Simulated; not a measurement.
CrAgO2: the effect of functional

Crystal: CrAgO2.

```
CELL_PARAMETERS angstrom
1.46203 0.84410 6.04405
-1.46203 0.84410 6.04405
0.00000 -1.68821 6.04405
ATOMIC_POSITIONS crystal
Ag 0.00000 0.00000 0.00000
Cr 0.50000 0.50000 0.50000
O 0.88810 0.88810 0.88810
O 0.11190 0.11190 0.11190
```

The cell isn't the ideal one: volume scaled by 0.94.

Alike in all runs:

| Property | Result |
| --- | --- |
| Program | unnamed code |
| Task | single point |
| Potentials or basis | all-electron LAPW, scalar-relativistic |
| Basis error allowed | 0.002 eV/atom |
| k mesh | 10 × 10 × 10 |
| Occupations | fermi-dirac, width 0.05 eV |
| Spin | collinear spin, ferromagnetic start |
| Starting moments | [0.0, 3.0, 0.0, 0.0] μB |

```tsv
functional	cutoff	gap on the mesh (eV)	pressure (GPa)	largest force (eV/Å)
LDA	389 eV (chosen from the basis error)	0.33	1.5	0.52
PBEsol	389 eV (chosen from the basis error)	?	?	?
r2SCAN	390 eV (chosen from the basis error)	1.47	12.9	0.30
```

**Question.** What does the run with functional PBEsol give?

**Answer.** gap on the mesh 0.51 eV; pressure 8.4 GPa; largest force 0.42 eV/Å.

Caveats: a cell with one magnetic atom can't hold antiferromagnetic order, which such compounds often take.

A k mesh can miss the band edges.

Wall time of the runs with 4 atoms in the input: PBEsol single point, 60 s; LDA single point, 68 s; r2SCAN single point, 94 s. They ran on 4 threads of Intel Xeon at 2.7 GHz. Each time covers all that its run computed. The hosts were shared, so the times are rough. The program was a development build.
